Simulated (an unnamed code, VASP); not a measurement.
## Two plane-wave programs on PbO2

```
Pb O
1.0
     0.00000    2.65895    2.65895
     2.65895    0.00000    2.65895
     2.65895    2.65895    0.00000
Pb O
1 2
Direct
  0.00000 0.00000 0.00000
  0.25000 0.25000 0.25000
  0.75000 0.75000 0.75000
```

The cell comes from a database or a generator and needn't be the stable form of this composition.

Alike in both runs: functional r2SCAN; k mesh 14 × 14 × 14; occupations gaussian, width 0.1 eV; no spin polarisation.

The unnamed code relaxed the structure, and its values are those at the end. VASP's run is a single point on that final structure, the one shown.

|  | VASP | unnamed code |
| --- | --- | --- |
| version | VASP 6.6.1 | unnamed code |
| potentials or method | VASP PAW PBE potentials, release 64 (Pb_d, O) | scalar-relativistic, plane waves, PAW |
| plane-wave cutoff (eV) | 520 | 500 |
| valence electrons in the cell | 26 | 26 |

```csv
,VASP,unnamed code,unnamed code less VASP
gap on the k mesh at the Fermi level (eV),none,none,-
pressure (GPa),1.2,0.0,-1.14
```

A gap of «none» marks a metal or a gap that the smearing closes. With one functional, cell and mesh, what is left measures potentials, basis and numerics.

Caveats: the PAW data sets were made with another functional, which shifts forces and pressure a little (VASP). The runs have no spin-orbit coupling, so splittings on Pb are missing.
